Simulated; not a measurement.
MnRh: the effect of functional

The system is MnRh.

```
CELL_PARAMETERS angstrom
2.81550 0.00000 0.00000
0.00000 2.81550 0.00000
0.00000 0.00000 3.60685
ATOMIC_POSITIONS crystal
Rh 0.50000 0.50000 0.50000
Mn 0.00000 0.00000 0.00000
```

The cell isn't the ideal one: volume scaled by 1.04.

Alike in all runs:

- Program: an electronic-structure code
- Task: single point
- Potentials or basis: built-in PAW
- k mesh: 10 × 10 × 8
- Occupations: fermi-dirac, width 0.05 eV
- Spin: collinear spin, ferromagnetic start
- Starting moments: [0.6, 4.0] μB

Problem. One run gave: pressure -13.6 GPa; moment 3.50 μB. Which functional did it use?
A. PBEsol
B. LDA
C. r2SCAN

Solution. A.

```tsv
functional	cutoff	pressure (GPa)	moment (μB)
LDA	420 eV (not typed: the program's choice for these potentials)	-21.0	3.34
PBEsol	420 eV (not typed: the program's choice for these potentials)	-13.6	3.50
r2SCAN	500 eV (not typed: the program's choice for these potentials)	-2.6	4.07
```

Caveats: the PAW data sets come from PBE, with cores solved anew for the run's functional, which leaves a small shift of forces and pressure; the magnetic or orbital state may not be the lowest (some runs).

Wall time of the runs with 2 atoms in the input: LDA single point, 9 s; PBEsol single point, 9.1 s; r2SCAN single point, 30 s. They ran on one thread of Intel Xeon at 2.3 GHz. This isn't a like-for-like benchmark. The hosts were shared with other jobs. The program was a development build.
